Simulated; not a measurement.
## TaV$_{2}$: reading a single point

```xyz
6
Lattice="0.0000 3.6157 3.6157 3.6157 0.0000 3.6157 3.6157 3.6157 0.0000" Properties=species:S:1:pos:R:3 pbc="T T T"
Ta    0.0000    0.0000    0.0000
Ta    1.8079    1.8079    1.8079
V     4.5197    4.5197    4.5197
V     4.5197    2.7118    2.7118
V     2.7118    2.7118    4.5197
V     2.7118    4.5197    2.7118
```

Method: PBE, no spin polarisation; PAW, plane waves to 420 eV, 8×8×8 Γ-centred mesh, fermi-dirac occupations (width 0.1 eV), atoms fixed.

Q: What happens at the Fermi level?

A: It is a metal, with about 8.5 states/eV a cell as the mean within 0.25 eV of the Fermi level, mostly V d (62 %) and Ta d (20 %).

Q: What do density and ELF say about some of the short contacts?

A: V–V at 2.56 Å: least valence density 0.31 e/Å³ and ELF 0.22 there. Ta–V at 3.00 Å: least valence density 0.23 e/Å³ and ELF 0.33 there. Ta–Ta at 3.13 Å: least valence density 0.22 e/Å³ and ELF 0.32 there. These are pseudo-fields; inside the PAW spheres they differ from the all-electron ones.

Q: What does the stress say?

A: The pressure is -7.2 GPa (compression positive), so with the atoms held at these fractions the cell would first shrink.

Q: How is the charge shared?

A: Bader charges in e: Ta +0.11, V -0.06. In the mean Ta gives up most and V takes most.

Origin: a database entry at a rescaled volume. Caveats: no spin polarisation, so a magnetic state may lie lower.

Cost: the run behind this (6 atoms in its input) took 45 s of wall time on one thread (processor not recorded). The program was a development build.
